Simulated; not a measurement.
**ScAl (Cmcm), generalised stacking fault**

Method: DFT r2SCAN, scalar-relativistic, plane waves, PAW. Settings: plane waves to 500 eV, k-mesh 14×11×5 (Γ-centred), Gaussian smearing 0.15 eV. No spin polarisation. Energies are free energies at this smearing, counted from the undisturbed cell; pressure is positive in compression.

The starting cell (relaxed at this level; it needn't be the usual structure):

```xyz
8
Lattice="-3.3680 0.0000 0.0000 0.0000 0.0000 -4.3406 0.0000 -11.0374 0.0000" Properties=species:S:1:pos:R:3 pbc="T T T"
Sc    0.0000   -6.5087   -3.2554
Sc   -1.6840   -0.9900   -3.2554
Sc    0.0000  -10.0475   -1.0851
Sc   -1.6840   -4.5288   -1.0851
Al    0.0000   -3.5300   -3.2554
Al   -1.6840   -9.0487   -3.2554
Al    0.0000   -1.9887   -1.0851
Al   -1.6840   -7.5075   -1.0851
```

The cut lies on the cell's a–b face, a (0 -1 0) plane (indices in the standard cell, whose axes needn't be the Cartesian ones shown) of area 14.62 Å², between layers 1.98 Å apart. Vector c is tilted by f times 1·a − 1·b (length 5.494 Å) with the atoms' Cartesian places fixed: one unrelaxed fault a cell. The cell is metallic on the mesh throughout.

```
     f  γ (mJ/m²) shear traction, the slope of γ along the slip (GPa)
0.0000          0                                                  0.0
0.0833          ?                                                    ?
0.1667        660                                                 14.7
0.2500       1480                                                 20.9
0.3333       2594                                                 28.0
0.4167       3930                                                 27.5
0.5000          ?                                                  0.0
```

By symmetry 0.6667 repeats 0.3333, 0.8333 repeats 0.1667, 0.5833 repeats 0.4167, 0.7500 repeats 0.2500, 0.9167 repeats 0.0833 in energy, with the opposite slope along the path.

**Question.** Give the withheld values.

**Answer.** γ (mJ/m²) at f = 0.0833: 159; shear traction, the slope of γ along the slip (GPa) at f = 0.0833: 7.1; γ (mJ/m²) at f = 0.5000: 4696.

Cost: 7 runs of about 9.9 core-minutes in all, on AMD EPYC 9R45 (Zen 5) (shared hosts).